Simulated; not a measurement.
Here is a calculation.

input.yaml

```yaml
crystal:
  lattice:
    - [4.70859538, 0.0, 0.0]
    - [0.0, 4.70859538, 0.0]
    - [0.0, 0.0, 4.70859538]
  atoms:
    - { symbol: Ru, position: [0.12940551, 0.12940551, 0.12940551] }
    - { symbol: Ru, position: [0.37059449, 0.87059449, 0.62940551] }
    - { symbol: Ru, position: [0.62940551, 0.37059449, 0.87059449] }
    - { symbol: Ru, position: [0.87059449, 0.62940551, 0.37059449] }
    - { symbol: Si, position: [0.83757773, 0.83757773, 0.83757773] }
    - { symbol: Si, position: [0.66242227, 0.16242227, 0.33757773] }
    - { symbol: Si, position: [0.33757773, 0.66242227, 0.16242227] }
    - { symbol: Si, position: [0.16242227, 0.33757773, 0.66242227] }
kpoints:
  mp_grid: { grid: [6, 6, 6] }
  band_path:
    path:
      - [0.0, 0.0, 0.0]
      - [0.0, 0.5, 0.0]
      - [0.5, 0.5, 0.0]
      - [0.0, 0.0, 0.0]
      - [0.5, 0.5, 0.5]
      - [0.0, 0.5, 0.0]
    npoints: 10
scf:
  occupations: { method: fermi_dirac, width: 0.05 }
hamiltonian:
  xc: pbesol
  pseudopotentials: { kind: all_electron, lapw: { basis_error: 0.002 } }
output:
  forces: true
  stress: true
  eigenvalues: true
```

Potentials or basis: all-electron LAPW, scalar-relativistic.

The run is started by

```bash
$ dft run input.yaml --threads 4 --pin off --max-ram 12288MiB --backend cpu --events-out ev --progress --plain --runs-dir out
```

(1) Estimate the pressure.

(2) Predict the largest force.

## Answers

(1) -2.4 GPa.

(2) 0.045 eV/Å.

Run time: the PBEsol band structure behind this (8 atoms in its input) needed 73 s on 4 threads of Intel Xeon at 2.5 GHz (Skylake/Cascade Lake), with a peak memory of 0.96 GiB. The host was shared, so the time is rough. The program was a development build.
